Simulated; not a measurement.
# Notes on Rb2PtCl6

```
CELL_PARAMETERS angstrom
0.00000 5.01063 5.01063
5.01063 0.00000 5.01063
5.01063 5.01063 0.00000
ATOMIC_POSITIONS crystal
Pt 0.00000 0.00000 0.00000
Rb 0.25000 0.25000 0.25000
Rb 0.75000 0.75000 0.75000
Cl 0.76500 0.23500 0.23500
Cl 0.23500 0.76500 0.23500
Cl 0.23500 0.76500 0.76500
Cl 0.76500 0.23500 0.76500
Cl 0.23500 0.23500 0.76500
Cl 0.76500 0.76500 0.23500
```

Single point with r2SCAN, no spin polarisation. Cutoff 500 eV, PAW datasets, 5×5×5 Γ-centred k mesh, fermi-dirac filling (width 0.1 eV).

**Question.** Which orbitals make up the band edges?

**Answer.** Within 0.7 eV of the edges, the states project mainly on Cl p (79 %) and Pt d (20 %) below the gap and on Cl p (56 %) and Pt d (39 %) above it.

**Question.** What is the band gap?

**Answer.** The gap is 2.05 eV, direct at the points sampled. A semilocal functional usually gives too small a gap.

**Question.** Is the cell too large or too small?

**Answer.** The pressure is -0.9 GPa (compression positive), so with the atoms held at these fractions the cell would first shrink.

**Question.** How is the charge shared?

**Answer.** Bader charges in e: Rb +0.89, Pt +1.06, Cl -0.47. In the mean Pt gives up most and Cl takes most.

**Question.** Which atom feels the largest force, and which way?

**Answer.** The largest is on Cl4 (and as large on other atoms): 0.27 eV/Å, components (-0.27, 0.00, 0.00). It makes 0° with the line to a nearest neighbour, Pt1 at 2.35 Å, pointing towards it.

Origin: a database entry at a rescaled volume. Caveats: no spin-orbit coupling, which can shift this gap by tenths of an eV.

Run time: the run behind this (9 atoms in its input) took 99 s (wall time) on one thread (processor not recorded). The program was a development build.
